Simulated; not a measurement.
Predict the output of the script below (Python API).

Input file `scf.yaml`:
```yaml
crystal:
  lattice:
    - [4.333584, 0.0, 0.0]
    - [0.0, 4.333584, 0.0]
    - [0.0, 0.0, 11.154268]
  atoms:
    - { symbol: Ba, position: [0.0, 0.5, 0.634926] }
    - { symbol: Ba, position: [0.5, 0.0, 0.365074] }
    - { symbol: Sn, position: [0.0, 0.5, 0.126075] }
    - { symbol: Sn, position: [0.5, 0.0, 0.873925] }
    - { symbol: F, position: [0.0, 0.0, 0.814334] }
    - { symbol: F, position: [0.5, 0.5, 0.814334] }
    - { symbol: F, position: [0.5, 0.5, 0.185666] }
    - { symbol: F, position: [0.0, 0.0, 0.185666] }
    - { symbol: F, position: [0.0, 0.0, 0.5] }
    - { symbol: F, position: [0.5, 0.5, 0.5] }
    - { symbol: F, position: [0.0, 0.5, 0.312829] }
    - { symbol: F, position: [0.5, 0.0, 0.687171] }
kpoints:
  mp_grid: { grid: [4, 4, 2] }
hamiltonian:
  xc: pbe
scf:
  occupations: { method: fixed }
output:
  forces: true
  stress: true
```

The script, `run_yaml_run.py`:
```python
# -*- coding: utf-8 -*-
'''BaSnF4 from YAML text.'''

import warnings

import dft
import numpy as np

warnings.simplefilter('ignore', dft.DeckWarning)

done = dft.Session.from_deck('scf.yaml').plan().execute()
summary = done.report

n_atoms = len(summary['lattice']['sites'])
print('F =', round(summary['free_energy_ev'], 4), 'eV for', n_atoms, 'atoms')
print('E(sigma -> 0) =', round(summary['energy_sigma0_ev'], 4), 'eV, TS =', round(summary['entropy_ts_ev'], 5), 'eV')
print('closed by', summary['closed_by'], 'after', summary['n_iterations'], 'iterations')

# the stress is positive in compression
stress = np.array(summary['stress_gpa'])
print(f'pressure {np.trace(stress) / 3:.3f} GPa')
print(np.round(stress, 3) + 0.0)

used = summary['setup']
print('cutoffs (eV):', used['ecut_ev'], used['ecutrho_ev'], ' FFT grid:', used['fft_dense'])
print('cell volume {:.3f} A^3, {} symmetry operations'.format(used['cell_volume_ang3'], used['n_sym_ops']))

print('energy terms (eV)')
for term, value in summary['components'].items():
    if abs(value) > 1e-9:
        print(f'  {term:26s} {value:16.5f}')
```

```console
$ python run_yaml_run.py
F = -30429.2192 eV for 12 atoms
E(sigma -> 0) = -30429.2192 eV, TS = 0.0 eV
closed by deck_thresholds after 7 iterations
pressure 2.600 GPa
[[2.752 0.    0.   ]
 [0.    2.752 0.   ]
 [0.    0.    2.296]]
cutoffs (eV): 420.0 1680.0  FFT grid: [30, 30, 75]
cell volume 209.477 A^3, 16 symmetry operations
energy terms (eV)
  e_band                           -538.24478
  e_kinetic                        2365.36018
  e_local                         -7746.82706
  e_nonlocal                        635.60583
  e_hartree                        3399.61470
  e_xc                            -1745.02995
  e_vxc                           -1287.62724
  e_paw                          -20324.47781
  e_vpaw                          -1304.00705
  e_augmentation_tail                 0.01655
  e_ewald                         -7013.48161
```

Caveats:
- Absolute energies stand on the zero of these potentials, so only differences at equal settings mean something. A total without «per atom» is that of the cell as typed.
- The energy terms are those on the plane-wave grid, with the one-centre PAW part apart; e_band, e_vxc and e_vpaw aren't summands of the total.
- Pressure is positive in compression.
- This cell is a computed structure, which may not be the phase found in nature.
- Gaps and levels are Kohn-Sham values on a finite set of k-points, without spin-orbit coupling.
- Finished in 6.5 s on 1 thread of Intel(R) Xeon(R) 6975P-C (Granite Rapids) (shared host), peak memory 0.56 GiB.

(A comment or docstring line of the script was reworded after the run, the code is as it ran; lines on the test bed's own set-up are left out of the output.)
